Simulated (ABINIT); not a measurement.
The system is SnAu (Yuanjiangite).

```
Au Sn
1.0
     4.31400    0.00000    0.00000
    -2.15700    3.73603    0.00000
     0.00000    0.00000    5.51200
Au Sn
2 2
Direct
  0.00000 0.00000 0.50000
  0.00000 0.00000 0.00000
  0.66667 0.33333 0.75000
  0.33333 0.66667 0.25000
```

Program: ABINIT 10.8.3 (patched build). Alike in all runs: task single point; no spin polarisation; cell as given; smearing fermi-dirac 0.05 eV; the mesh is coarse, so values aren't converged.

Task: Order these runs on this cell by their pressure, lowest first.
A. level r2SCAN; potentials or basis JTH PAW PBE v2.0; k mesh 3 × 3 × 2; cutoff (eV) 707; fine-grid cutoff 1306.15 eV
B. level LDA; potentials or basis JTH PAW LDA v2.0; k mesh 3 × 3 × 2; cutoff (eV) 680; fine-grid cutoff 1278.94 eV
C. level PBEsol; potentials or basis JTH PAW PBE v2.0; k mesh 4 × 4 × 3; cutoff (eV) 599; fine-grid cutoff 1197.3 eV
D. level PBE; potentials or basis JTH PAW PBE v2.0; k mesh 3 × 3 × 2; cutoff (eV) 599; fine-grid cutoff 1197.3 eV

Result: B (-0.7 GPa), C (1.8 GPa), A (4.4 GPa), D (7.3 GPa).

Caveats: all runs use coarse meshes; the PAW data sets were made with another functional, which shifts forces and pressure a little (some runs).

Wall time of the runs with 4 atoms in the input: LDA single point, 64 s; PBE single point, 67 s; PBEsol single point, 2.6 min; r2SCAN single point, 2.7 min. They ran on one thread of Arm Neoverse V1. Launch command: `abinit run.abi > log 2>&1`. The times give a sense of scale, and aren't a controlled comparison. The hosts were shared, so the times are rough.
